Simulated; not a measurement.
# TiCo: energy landscapes

Aim: for TiCo, get the zone-centre phonons and trace the energy along mode 4.

Computed with an electronic-structure code (DFT PBE, scalar-relativistic, plane waves, PAW, unless a step's input says otherwise).

3 further runs of the same task are left out: 1 that didn't finish, 2 set aside as unsound or not needed. Runs told in other sessions of the task aren't counted.

### Step 1. The system as given

It takes space group Pm-3m (No. 221, cubic). The conventional cell has a = 2.986 Å, b = 2.986 Å, c = 2.986 Å, α = 90.00°, β = 90.00°, γ = 90.00°. Ti (site symmetry m-3m) has 8 Co at 2.59 Å in its first shell of neighbours. Around Co (site symmetry m-3m) lie 8 Ti at 2.59 Å.

Coordinates:

```
Ti Co
1.0
     2.98559    0.00000    0.00000
     0.00000    2.98559    0.00000
     0.00000    0.00000    2.98559
Ti Co
1 1
Direct
  0.00000 0.00000 0.00000
  0.50000 0.50000 0.50000
```

It goes back to an entry of the Materials Project, which need not be the stable form.

It is the result of an earlier relaxation at this level (volume 13.31 Å³/atom; gap on the mesh: none (metal), site moments up to 1.0 μB).

### Step 2. The reference cell

Reference values: F = -7626.6329 eV; pressure -0.09 GPa; largest force 0.000 eV/Å; gap on the mesh none (metal). It was computed beforehand with the settings of the runs below.

### Step 3. Harmonic modes of this cell

The input, input.yaml:

```yaml
crystal:
  lattice:
    - [2.9855872933, 0.0, 0.0]
    - [0.0, 2.9855872933, 0.0]
    - [0.0, 0.0, 2.9855872933]
  atoms:
    - { symbol: Ti, position: [0.0, 0.0, 0.0] }
    - { symbol: Co, position: [0.5, 0.5, 0.5], spin: 1.09 }
basis:
  ecutwfc: 420
kpoints:
  mp_grid: { grid: [20, 20, 20] }
hamiltonian:
  xc: pbe
scf:
  occupations: { method: gaussian, width: 0.15 }
output:
  eigenvalues: true
  populations: true
magnetization:
  spin_polarized: true
phonons:
  method: fd
  supercell: [1, 1, 1]
  amplitude: 0.02
  eigenvectors: true
  dielectric: false
```

On the command line:

```bash
$ dft run input.yaml --threads 2 --pin off --max-ram 5120MiB --backend cpu --events-out ev --progress --plain --runs-dir out
```

Output, shortened:

```text
Warning: RAYON_NUM_THREADS=2 ignored (pool sized by the plan → 2); use --threads N
[...]
Pseudopotentials: kind: paw
Pseudopotential: Ti, paw, valence charge 12, recommended cutoff 420 eV (normal), Ti.paw
Pseudopotential: Co, paw, valence charge 17, recommended cutoff 420 eV (normal), Co.paw
Functional definition: PBE
[...]
Crystal: 2 atoms, lattice volume = 26.613 Å³
Basis set: ecut = 420 eV, 485 PW (Γ), exchange–correlation on 40×40×40 points (8 copies of the dense FFT grid, shifted against one another)
Bands: 20, of which v1, the nominal top of the filled ones, is band 15 counted from 1 (14 counted from 0)
Symmetry: 48 space group operations
Space group: Pm-3m (ITA 221), of the structure as read, at distance tolerance 3.0e-5 Å
Magnetic group: BNS 221.92 (UNI 1594), of the structure as read, at distance tolerance 3.0e-5 Å
k-points: 286 of 8000
[...]
Starting moments: Σ|m| = 1.09 μB on 1 of 2 sites
[...]
Stability of the state it starts from, as read at its close in the collinear treatment: not read negative (Ritz values of 1 − χ₀K, real part plus size of imaginary part, from 0.45 to 0.51, by its mixing steps under the symmetry group of the SCF that read it); its run was given moments
Starting moments: Σ|m| = 1.09 μB on 1 of 2 sites; this step starts from the density that it was given
[...]
SCF converged after 3 iterations
Magnetization: 0.8608 μB (14.9304 up, 14.0696 down)
Absolute magnetization: 1.0884 μB (∫|ρ↑−ρ↓|, with the PAW one-centre terms)
Spin contamination: 0.0764 ħ² per cell (⟨S²⟩ above its minimum at these occupations)
Per-site moments (μB) at R_I (Å): [(-0.033969574073246016, 1.0665577070007015), (0.9659064494782162, 1.0665577070007015)]
Free energy (F): -7626.632912 eV
[...]
E sigma→0 (E₀):  -7626.623022 eV
Entropy (-TS):   -0.019780 eV (-9.890 meV/atom)
Fermi energy:    16.660451 eV
[...]
--- Forces (eV/Å), atoms counted from 1 ---
  atom   1  Ti    -0.00000000     0.00000000     0.00000000
  atom   2  Co     0.00000000    -0.00000000     0.00000000
[...]
--- Band table (eV; the first three rows and the last of 572) ---
[... band rows left out ...]
[...]
--- Phonons: 2 displaced members + reference (amplitude 0.02 Å, Σ member SCF iterations 24) ---
  symmetry images taken by strict's conditions (phonons.symmetry_images: auto; settled by no image being taken that strict refuses)
  ASR residual: 1.128e-5 → 0.000e0 eV/Å²; symmetrization residual: 1.047e-5 eV/Å²
  largest component of a force at the reference: 2.1e-28 eV/Å
  ASR residual per site (eV/Å²): 1.13e-5 1.32e-6
  Γ frequencies (cm⁻¹): 0.00 0.00 0.00 227.39 227.39 227.39
  density of states and harmonic sums: on the 21×21×21 q-mesh, interpolated from the force constants of a 1×1×1 supercell (no non-analytic term)
  largest difference from the sums on the solved wave vectors: F 4.92e-1 eV, S 7.51e-4 and C_V 2.58e-4 eV/K
[...]
--- Löwdin populations: 2 sites ---
  site symbol       q [e]    m [muB]
     0     Ti     11.8296    -0.0488
     1     Co     16.8099     0.9517
  spilling = 0.012431 (of n_electrons = 29.000000)
```

Run time: 3.8 min. Hardware: 2 threads of Intel Xeon at 2.50GHz (Skylake/Cascade Lake), shared host; peak memory 1.1 GiB.

Wavenumbers in cm⁻¹, from the file of eigenvectors (i: imaginary; no LO–TO term): 1: 0, 2: 0, 3: 0, 4: 227, 5: 227, 6: 227. Three modes near zero are the rigid translations.

### Step 4. The scan: a frozen normal mode

Mode 4 of the phonon run on this cell, counted from the lowest, is frozen in: each atom moves by x times its row below, so x is the largest displacement.

```
atom     ux      uy     uz
 Ti1  0.000   1.000  0.000
 Co2  0.000  -0.812  0.000
```

### Step 5. x = -0.200 Å

The input, input.yaml:

```yaml
crystal:
  lattice:
    - [2.9855872933, 0.0, 0.0]
    - [0.0, 2.9855872933, 0.0]
    - [0.0, 0.0, 2.9855872933]
  atoms:
    - { symbol: Ti, position: [0.0, -0.0669884952, 0.0] }
    - { symbol: Co, position: [0.5, 0.5544097152, 0.5], spin: 1.09 }
basis:
  ecutwfc: 420
kpoints:
  mp_grid: { grid: [20, 20, 20] }
hamiltonian:
  xc: pbe
scf:
  occupations: { method: gaussian, width: 0.15 }
output:
  forces: true
  stress: true
  eigenvalues: true
  populations: true
magnetization:
  spin_polarized: true
```

On the command line:

```bash
$ dft run input.yaml --threads 2 --pin off --max-ram 5120MiB --backend cpu --events-out ev --progress --plain --runs-dir out
```

Output, shortened:

```text
Warning: RAYON_NUM_THREADS=2 ignored (pool sized by the plan → 2); use --threads N
[...]
[... 4 set-up lines as earlier in the session ...]
[...]
Crystal: 2 atoms, lattice volume = 26.613 Å³
Basis set: ecut = 420 eV, 485 PW (Γ), exchange–correlation on 40×40×40 points (8 copies of the dense FFT grid, shifted against one another)
Bands: 20, of which v1, the nominal top of the filled ones, is band 15 counted from 1 (14 counted from 0)
Symmetry: 8 space group operations
Space group: P4mm (ITA 99), of the structure as read, at distance tolerance 3.0e-5 Å
Magnetic group: BNS 99.163 (UNI 823), of the structure as read, at distance tolerance 3.0e-5 Å
k-points: 726 of 8000 (time reversal used)
[...]
Absolute magnetization: 0.8169 μB (∫|ρ↑−ρ↓|, with the PAW one-centre terms)
Spin contamination: 0.0333 ħ² per cell (⟨S²⟩ above its minimum at these occupations)
Per-site moments (μB) at R_I (Å): [(0.05788786105809778, 0.9878108060672771), (0.689456083965279, 0.9878108060672771)]
Free energy (F): -7626.343104 eV
[...]
E sigma→0 (E₀):  -7626.329571 eV
Entropy (-TS):   -0.027065 eV (-13.533 meV/atom)
Fermi energy:    16.612777 eV
[...]
--- Forces (eV/Å), atoms counted from 1 ---
  atom   1  Ti    -0.00000000     1.37340286     0.00000000
  atom   2  Co     0.00000000    -1.37343997     0.00000000
[...]
--- Stress (GPa, compression-positive) ---
        7.236350       0.000000       0.000000
        0.000000       1.412539       0.000000
        0.000000       0.000000       7.236350
  P = ⅓ Tr σ = 5.2951 GPa (52.951 kbar)
--- Band table (eV; the first three rows and the last of 1452) ---
[... band rows left out ...]
[...]
--- Löwdin populations: 2 sites ---
  site symbol       q [e]    m [muB]
     0     Ti     11.8289     0.0838
     1     Co     16.8375     0.6824
  spilling = 0.011502 (of n_electrons = 29.000000)
```

It took 2.4 min on 2 threads of Intel Xeon at 2.50GHz (Skylake/Cascade Lake), shared host; peak memory 1 GiB.

By site:

```csv
atom,moment in the atom's sphere (μB),Löwdin electrons
Ti1,0.06,11.83
Co2,0.69,16.84
```

The Löwdin counts miss 0.33 of the 29 electrons, which the atomic orbitals do not span, so they are no charges.

### Step 6. Point x = 0.150 Å

input.yaml, as its differences from that of step 5:

```diff
@@ -6,4 +6,4 @@
   atoms:
-    - { symbol: Ti, position: [0.0, -0.0669884952, 0.0] }
-    - { symbol: Co, position: [0.5, 0.5544097152, 0.5], spin: 1.09 }
+    - { symbol: Ti, position: [0.0, 0.0502413714, 0.0] }
+    - { symbol: Co, position: [0.5, 0.4591927136, 0.5], spin: 1.09 }
 basis:
```

On the command line:

```bash
$ dft run input.yaml --threads 2 --pin off --max-ram 5120MiB --backend cpu --events-out ev --progress --plain --runs-dir out
```

Output, shortened:

```text
Warning: RAYON_NUM_THREADS=2 ignored (pool sized by the plan → 2); use --threads N
[...]
[... 4 set-up lines as earlier in the session ...]
[...]
Crystal: 2 atoms, lattice volume = 26.613 Å³
Basis set: ecut = 420 eV, 485 PW (Γ), exchange–correlation on 40×40×40 points (8 copies of the dense FFT grid, shifted against one another)
Bands: 20, of which v1, the nominal top of the filled ones, is band 15 counted from 1 (14 counted from 0)
[... 2 set-up lines as earlier in the session ...]
Magnetic group: BNS 99.163 (UNI 823), of the structure as read, at distance tolerance 3.0e-5 Å
k-points: 726 of 8000 (time reversal used)
[...]
Absolute magnetization: 0.9465 μB (∫|ρ↑−ρ↓|, with the PAW one-centre terms)
Spin contamination: 0.0511 ħ² per cell (⟨S²⟩ above its minimum at these occupations)
Per-site moments (μB) at R_I (Å): [(0.035054066998631096, 1.0059934523439074), (0.8371550223935232, 1.0059934523439074)]
Free energy (F): -7626.457956 eV
[...]
E sigma→0 (E₀):  -7626.444409 eV
Entropy (-TS):   -0.027095 eV (-13.547 meV/atom)
Fermi energy:    16.650640 eV
[...]
--- Forces (eV/Å), atoms counted from 1 ---
  atom   1  Ti     0.00000000    -1.17234399     0.00000000
  atom   2  Co     0.00000000     1.17232325     0.00000000
[...]
--- Stress (GPa, compression-positive) ---
        4.198040       0.000000       0.000000
       -0.000000       1.293544       0.000000
        0.000000       0.000000       4.198040
  P = ⅓ Tr σ = 3.2299 GPa (32.299 kbar)
--- Band table (eV; the first three rows and the last of 1452) ---
[... band rows left out ...]
[...]
--- Löwdin populations: 2 sites ---
  site symbol       q [e]    m [muB]
     0     Ti     11.8303     0.0475
     1     Co     16.8233     0.8263
  spilling = 0.011946 (of n_electrons = 29.000000)
```

It took 2.4 min on 2 threads of Intel Xeon at 2.50GHz (Skylake/Cascade Lake), shared host; peak memory 1 GiB.

### Step 7. At x = -0.100 Å

input.yaml, as its differences from that of step 6:

```diff
@@ -6,4 +6,4 @@
   atoms:
-    - { symbol: Ti, position: [0.0, 0.0502413714, 0.0] }
-    - { symbol: Co, position: [0.5, 0.4591927136, 0.5], spin: 1.09 }
+    - { symbol: Ti, position: [0.0, -0.0334942476, 0.0] }
+    - { symbol: Co, position: [0.5, 0.5272048576, 0.5], spin: 1.09 }
 basis:
```

On the command line:

```bash
$ dft run input.yaml --threads 2 --pin off --max-ram 5120MiB --backend cpu --events-out ev --progress --plain --runs-dir out
```

Output, shortened:

```text
Warning: RAYON_NUM_THREADS=2 ignored (pool sized by the plan → 2); use --threads N
[...]
[... 4 set-up lines as earlier in the session ...]
[...]
Crystal: 2 atoms, lattice volume = 26.613 Å³
Basis set: ecut = 420 eV, 485 PW (Γ), exchange–correlation on 40×40×40 points (8 copies of the dense FFT grid, shifted against one another)
Bands: 20, of which v1, the nominal top of the filled ones, is band 15 counted from 1 (14 counted from 0)
[... 2 set-up lines as earlier in the session ...]
Magnetic group: BNS 99.163 (UNI 823), of the structure as read, at distance tolerance 3.0e-5 Å
k-points: 726 of 8000 (time reversal used)
[...]
Absolute magnetization: 1.0255 μB (∫|ρ↑−ρ↓|, with the PAW one-centre terms)
Spin contamination: 0.0661 ħ² per cell (⟨S²⟩ above its minimum at these occupations)
Per-site moments (μB) at R_I (Å): [(-0.00511438406082319, 1.0252168377050173), (0.9187247135076353, 1.0252168377050173)]
Free energy (F): -7626.551986 eV
[...]
E sigma→0 (E₀):  -7626.540632 eV
Entropy (-TS):   -0.022708 eV (-11.354 meV/atom)
Fermi energy:    16.661569 eV
[...]
--- Forces (eV/Å), atoms counted from 1 ---
  atom   1  Ti    -0.00000000     0.87162125     0.00000000
  atom   2  Co     0.00000000    -0.87161860     0.00000000
[...]
--- Stress (GPa, compression-positive) ---
        1.805834       0.000000       0.000000
        0.000000       0.784721       0.000000
        0.000000       0.000000       1.805834
  P = ⅓ Tr σ = 1.4655 GPa (14.655 kbar)
--- Band table (eV; the first three rows and the last of 1452) ---
[... band rows left out ...]
[...]
--- Löwdin populations: 2 sites ---
  site symbol       q [e]    m [muB]
     0     Ti     11.8306    -0.0110
     1     Co     16.8147     0.9066
  spilling = 0.012231 (of n_electrons = 29.000000)
```

Wall time 2.3 min (2 threads of Intel Xeon at 2.50GHz (Skylake/Cascade Lake), shared host); peak memory 1 GiB.

### Step 8. Point x = 0.050 Å

input.yaml, as its differences from that of step 7:

```diff
@@ -6,4 +6,4 @@
   atoms:
-    - { symbol: Ti, position: [0.0, -0.0334942476, 0.0] }
-    - { symbol: Co, position: [0.5, 0.5272048576, 0.5], spin: 1.09 }
+    - { symbol: Ti, position: [0.0, 0.0167471238, 0.0] }
+    - { symbol: Co, position: [0.5, 0.4863975712, 0.5], spin: 1.09 }
 basis:
```

On the command line:

```bash
$ dft run input.yaml --threads 2 --pin off --max-ram 5120MiB --backend cpu --events-out ev --progress --plain --runs-dir out
```

Output, shortened:

```text
Warning: RAYON_NUM_THREADS=2 ignored (pool sized by the plan → 2); use --threads N
[...]
[... 4 set-up lines as earlier in the session ...]
[...]
Crystal: 2 atoms, lattice volume = 26.613 Å³
Basis set: ecut = 420 eV, 485 PW (Γ), exchange–correlation on 40×40×40 points (8 copies of the dense FFT grid, shifted against one another)
Bands: 20, of which v1, the nominal top of the filled ones, is band 15 counted from 1 (14 counted from 0)
[... 2 set-up lines as earlier in the session ...]
Magnetic group: BNS 99.163 (UNI 823), of the structure as read, at distance tolerance 3.0e-5 Å
k-points: 726 of 8000 (time reversal used)
[...]
Absolute magnetization: 1.0734 μB (∫|ρ↑−ρ↓|, with the PAW one-centre terms)
Spin contamination: 0.0741 ħ² per cell (⟨S²⟩ above its minimum at these occupations)
Per-site moments (μB) at R_I (Å): [(-0.025932300349534466, 1.0454235519866906), (0.954896068129041, 1.0454235519866906)]
Free energy (F): -7626.612369 eV
[...]
E sigma→0 (E₀):  -7626.602155 eV
Entropy (-TS):   -0.020427 eV (-10.214 meV/atom)
Fermi energy:    16.661255 eV
[...]
--- Forces (eV/Å), atoms counted from 1 ---
  atom   1  Ti     0.00000000    -0.45152303     0.00000000
  atom   2  Co    -0.00000000     0.45152196     0.00000000
[...]
--- Stress (GPa, compression-positive) ---
        0.378716       0.000000       0.000000
        0.000000       0.167920       0.000000
        0.000000       0.000000       0.378716
  P = ⅓ Tr σ = 0.3085 GPa (3.085 kbar)
--- Band table (eV; the first three rows and the last of 1452) ---
[... band rows left out ...]
[...]
--- Löwdin populations: 2 sites ---
  site symbol       q [e]    m [muB]
     0     Ti     11.8300    -0.0400
     1     Co     16.8109     0.9417
  spilling = 0.012383 (of n_electrons = 29.000000)
```

It took 2.4 min on 2 threads of Intel Xeon at 2.50GHz (Skylake/Cascade Lake), shared host; peak memory 1 GiB.

### Step 9. At x = 0.175 Å

input.yaml, as its differences from that of step 8:

```diff
@@ -6,4 +6,4 @@
   atoms:
-    - { symbol: Ti, position: [0.0, 0.0167471238, 0.0] }
-    - { symbol: Co, position: [0.5, 0.4863975712, 0.5], spin: 1.09 }
+    - { symbol: Ti, position: [0.0, 0.0586149333, 0.0] }
+    - { symbol: Co, position: [0.5, 0.4523914992, 0.5], spin: 1.09 }
 basis:
```

On the command line:

```bash
$ dft run input.yaml --threads 2 --pin off --max-ram 5120MiB --backend cpu --events-out ev --progress --plain --runs-dir out
```

Output, shortened:

```text
[...]
the search or the solves at the SCF's close seem to have found levels that the self-consistency loop had missed (the run counts 1). By its estimate they hold under 1e-12 electrons; where the run keeps them, the occupations were computed again with them
SCF converged after 16 iterations
Magnetization: 0.8121 μB (14.9061 up, 14.0939 down)
Absolute magnetization: 0.8939 μB (∫|ρ↑−ρ↓|, with the PAW one-centre terms)
Spin contamination: 0.0420 ħ² per cell (⟨S²⟩ above its minimum at these occupations)
Per-site moments (μB) at R_I (Å): [(0.052334165929143715, 0.9967684007825525), (0.7718961394607826, 0.9967684007825525)]
Free energy (F): -7626.402709 eV
[...]
E sigma→0 (E₀):  -7626.388782 eV
Entropy (-TS):   -0.027853 eV (-13.927 meV/atom)
Fermi energy:    16.635502 eV
[...]
--- Forces (eV/Å), atoms counted from 1 ---
  atom   1  Ti     0.00000000    -1.26482068     0.00000000
  atom   2  Co     0.00000000     1.26480948     0.00000000
[...]
--- Stress (GPa, compression-positive) ---
        5.672061      -0.000000       0.000000
        0.000000       1.391556       0.000000
        0.000000       0.000000       5.672061
  P = ⅓ Tr σ = 4.2452 GPa (42.452 kbar)
--- Band table (eV; the first three rows and the last of 1452) ---
  k-point 0 ↑: bands = ["-78.9369", "-42.2169", "-42.2106", "-42.2106", "-40.4310", "-16.5746", "-16.5482", "-16.5482", "8.9695", "12.3516", "12.6980", "14.6210", "14.9446", "14.9446", "16.6400", "17.3996", "19.1779", "19.1779", "19.4731", "25.5870"]
[...]
--- Löwdin populations: 2 sites ---
  site symbol       q [e]    m [muB]
     0     Ti     11.8296     0.0738
     1     Co     16.8299     0.7624
  spilling = 0.011743 (of n_electrons = 29.000000)
```

It took 2.7 min on 2 threads of Intel Xeon at 2.50GHz (Skylake/Cascade Lake), shared host; peak memory 1 GiB.

### Step 10. The scan collected

The scan, with free energies counted from the undisturbed cell:

| x (Å) | ΔE (meV/cell) | force along the mode (eV/Å) | pressure (GPa) | moment (μB/cell) |
| --- | --- | --- | --- | --- |
| -0.200 | 289.8 | 2.489 | 5.3 | 0.75 |
| -0.100 | 80.9 | 1.580 | 1.5 | 0.86 |
| 0.000 | 0.0 | 0.000 | -0.1 | 0.86 |
| 0.050 | 20.5 | -0.818 | 0.3 | 0.86 |
| 0.150 | 175.0 | -2.124 | 3.2 | 0.85 |
| 0.175 | 230.2 | -2.292 | 4.2 | 0.81 |

Not run, since symmetry makes them alike: 0.200 repeats -0.200, -0.150 repeats 0.150, 0.100 repeats -0.100, -0.050 repeats 0.050. Energy, pressure and gap are the same there.

### Step 11. Results

| quantity | value |
| --- | --- |
| modes | 6 from 0 to 227 cm⁻¹ |
| harmonic wavenumber of the mode (frozen normal mode) | 227 cm⁻¹ |
| the same from the force at an amplitude of 0.050 Å (frozen normal mode) | 226 cm⁻¹ |

Normal modes: the cell is stable against its own zone-centre modes, which says nothing of other wave vectors. Frozen normal mode: the force at the smallest amplitude gives 226 cm⁻¹ against 227 cm⁻¹ from the phonon run, so the curve is close to a parabola there. No sampled point lies below the undisturbed cell.
